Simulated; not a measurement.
TiPt:

```
CELL_PARAMETERS angstrom
3.19200 0.00000 0.00000
0.00000 3.19200 0.00000
0.00000 0.00000 3.19200
ATOMIC_POSITIONS crystal
Pt 0.00000 0.00000 0.00000
Ti 0.50000 0.50000 0.50000
```

| Quantity | Value |
| --- | --- |
| Program | unnamed code |
| Task | relaxation of cell and atoms |
| Functional | LDA |
| Potentials or basis | built-in PAW |
| Cutoff | 420 eV (not typed: the program's choice for these potentials) |
| k mesh | 8 × 8 × 8 |
| Occupations | fermi-dirac, width 0.05 eV |
| Spin | no spin polarisation |

At the start: volume 16.26 Å³/atom.

Task: How do energy, volume and symmetry change on relaxing?

Result: It ends after 5 steps and the volume is 15.11 Å³/atom (-7.1 %); space group Pm-3m (No. 221, to 0.05 Å).

Step by step:
| step | energy change (eV) | largest force (eV/Å) | volume (Å³) |
| --- | --- | --- | --- |
| 1 | 0.0000 | 0.0000 | 32.52 |
| 2 | -0.1010 | 0.0000 | 30.52 |
| 3 | -0.1029 | 0.0000 | 30.19 |
| 4 | -0.1029 | 0.0000 | 30.23 |
| 5 | -0.1023 | 0.0000 | 30.23 |

Final structure:
```cif
data_structure
_symmetry_space_group_name_H-M 'P 1'
_symmetry_Int_Tables_number 1
_cell_length_a 3.1151
_cell_length_b 3.1151
_cell_length_c 3.1151
_cell_angle_alpha 90.000
_cell_angle_beta 90.000
_cell_angle_gamma 90.000
_cell_volume 30.23
loop_
_atom_site_label
_atom_site_type_symbol
_atom_site_fract_x
_atom_site_fract_y
_atom_site_fract_z
_atom_site_occupancy
Pt1 Pt 0.00000 0.00000 0.00000 1
Ti1 Ti 0.50000 0.50000 0.50000 1
```

Caveat: the plane-wave basis is chosen anew once the cell has moved, so the energies of steps on either side of that aren't comparable; the PAW data sets come from PBE, with cores solved anew for the run's functional, which leaves a small shift of forces and pressure.

The LDA cell relaxation behind this (2 atoms in its input) took 11 s on 2 threads of Intel Xeon at 2.5 GHz (Skylake/Cascade Lake), with a peak memory of 0.35 GiB. The command was `dft run input.yaml --threads 2 --pin off --max-ram 5632MiB --backend cpu --events-out ev --progress --plain --runs-dir out`. The host was shared, and the program was a development build.
